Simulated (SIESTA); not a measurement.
CuNiO2:

```
Cu Ni O
1.0
     2.74639   -1.43237    0.00000
     2.74639    1.43237    0.00000
    -2.72488    0.00000    5.00280
Cu Ni O
1 1 2
Cartesian
  0.0000 0.0000 0.0000
  -1.3624 0.0000 2.5014
  0.3641 0.0000 3.6585
  2.4038 0.0000 1.3443
```

The cell comes from a database or a generator and needn't be the stable form of this composition.

```yaml
Program: SIESTA 5.4.2
Task: single point
Functional: PBEsol
Potentials_or_basis: PseudoDojo 0.4 standard (PBEsol files)
Basis: DZP (energy shift 0.003 Ry; two zetas on semicore shells)
Grid_cutoff: 800 Ry
Energy_shift: 0.003 Ry
k_mesh: 11 × 11 × 6
Occupations: fermi-dirac, width 0.05 eV
Spin: collinear spin, ferromagnetic start
Starting_moments: "[0.6, 1.0, 0.0, 0.0] μB"
```

On this cell: pressure -9.8 GPa; largest force 0.630 eV/Å; net moment 1.02 μB per cell; site moments Cu -0.26; Ni +1.20; O +0.04 μB; band gap on the k mesh none (metal or under the smearing width).

The same run follows on a disturbed copy (atoms moved at random, drawn with an rms of 0.05 Å):

```
Cu Ni O
1.0
     2.74639   -1.43237    0.00000
     2.74639    1.43237    0.00000
    -2.72488    0.00000    5.00280
Cu Ni O
1 1 2
Direct
  0.01474 0.98766 0.99993
  0.00218 0.00843 0.50177
  0.44325 0.43342 0.74030
  0.57669 0.55916 0.26637
```

Q: What changes?

A: The energy (extrapolated to zero smearing) moves by +14.1 meV/atom; pressure -9.4 GPa; largest force 0.984 eV/Å; net moment 1.02 μB per cell; site moments Cu -0.27; Ni +1.22; O +0.03, +0.04 μB; band gap on the k mesh none (metal or under the smearing width).

Forces in eV/Å, atoms in the order of the input:
```
Cu  -0.038  0.239  0.203
Ni  -0.082 -0.158 -0.005
O   -0.179 -0.081 -0.964
O    0.300  0.000  0.767
```

Stress tensor (GPa, compression positive):
```
-12.25  -0.11  -2.27
 -0.11  -7.15   0.05
 -2.27   0.05  -8.82
```

Caveats: short orbitals over semicore shells can move pressures by several GPa; the basis of atomic orbitals isn't converged, which shifts pressures, moduli and gaps; semilocal functionals often make such compounds metallic where correlation or magnetic order opens a gap, which also shifts bond lengths.

Of two timed runs behind this (PBEsol single point; inputs of 4 atoms), the shorter took 4.1 min of wall time and the longer 4.3 min, on one thread of Arm Neoverse V1. Launch command of the longer: `siesta < CuNiO2.fdf > CuNiO2.out 2>&1`. The hosts were shared with other jobs.
